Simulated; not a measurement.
Runs of the program on ScF3. The structure is cubic, space group Pm-3m (No. 221). Conventional cell: a = 4.012 Å, b = 4.012 Å, c = 4.012 Å, α = 90.00°, β = 90.00°, γ = 90.00°. Around Sc (site symmetry m-3m) lie 6 F at 2.01 Å. F (site symmetry 4/mmm) has 2 Sc at 2.01 Å as nearest neighbours.

| task | level | potentials or basis | cell | cutoff (eV) | gap on the mesh (eV) | pressure (GPa) | V0 of scaled cells (Å³/atom) | relaxed volume (Å³/atom) | B0 (GPa) |
| --- | --- | --- | --- | --- | --- | --- | --- | --- | --- |
| equation of state | PBEsol+D4 | built-in PAW | as given | 420 | - | - | (c) | - | (a) |
| equation of state | LDA | PseudoDojo LDA | as given | 1143 | - | - | 15.65 | - | (b) |
| relaxation of cell and atoms | r2SCAN+D4 | built-in PAW | relaxed | 500 | 7.04 | 0.0 | - | 16.30 | - |
| relaxation of cell and atoms | rPW86-PBE+rVV10 | built-in PAW | relaxed | 420 | 6.16 | 0.0 | - | 16.73 | - |

Alike in all rows: no spin polarisation; k mesh 7 × 7 × 7; smearing fermi-dirac 0.05 eV.

Task: Fill in the values left out.

Result: (a) 98; (b) 107; (c) 16.14.

Caveats: odd divisions of the mesh miss points on the zone boundary, where band edges often lie, so the gap on the mesh can be too wide (some runs); the plane-wave basis is chosen anew once the cell has moved, so the energies of steps on either side of that aren't comparable (some runs); the PAW data sets come from PBE, with cores solved anew for the run's functional, which leaves a small shift of forces and pressure (some runs).

A k mesh can miss the band edges.

Runs at the PBE level aren't shown here.

Time and hardware: 4 timed runs behind this (inputs of 4 atoms) needed 6 to 19 s of wall time each, on 2 threads of Arm Neoverse V2. For example: PBEsol+D4 equation of state, 6 s; r2SCAN+D4 cell relaxation, 6.1 s; LDA equation of state, 19 s. This isn't a like-for-like benchmark. The hosts were shared, and the program was a development build.
